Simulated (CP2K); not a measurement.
NiO in CP2K: the effect of functional

The system is NiO.

```
CELL_PARAMETERS angstrom
2.95756 0.00000 0.00000
1.47878 2.56132 0.00000
1.47878 0.85377 2.41484
ATOMIC_POSITIONS crystal
Ni 0.00000 0.00000 0.00000
O 0.50000 0.50000 0.50000
```

Alike in all runs:

* Program: CP2K 2026.2
* Task: atomic charges
* Potentials or basis: GTH_POTENTIALS Ni GTH-PBE-q18; POTENTIAL_UZH O GTH-PBE-q6; TZVP-MOLOPT-SR-GTH, TZVP-MOLOPT-PBE-GTH basis
* Density cutoff: 13606 eV
* k mesh: 11 × 11 × 11
* Occupations: fermi-dirac, width 0.05 eV
* Spin: collinear spin, ferromagnetic start
* Starting moments: [2.0, 0.0] μB

Task: One run gave: pressure -16.2 GPa; moment 1.14 μB. Which functional did it use?
A. HLE16
B. BLYP
C. LDA

Result: C.

```csv
functional,pressure (GPa),moment (μB)
LDA,-16.2,1.14
HLE16,-24.1,2.00
BLYP,15.9,1.94
```

Caveats: the potentials were made for another functional, which shifts forces and pressure; the basis of atomic orbitals isn't converged, which shifts pressures, moduli and gaps; a cell with one magnetic atom can't hold antiferromagnetic order, which such compounds often take; the potentials were made for a functional far from this one (some runs).

Runs at the PBE level aren't shown here.

Time and hardware: 3 timed runs behind this (inputs of 2 atoms) took 5.6 to 9.4 min of wall time each, on one thread of Arm Neoverse V2. Launch command: `OMP_NUM_THREADS=1 cp2k.psmp -i nio_charges.inp -o nio_charges.out`. The hosts were shared, so the times are rough.
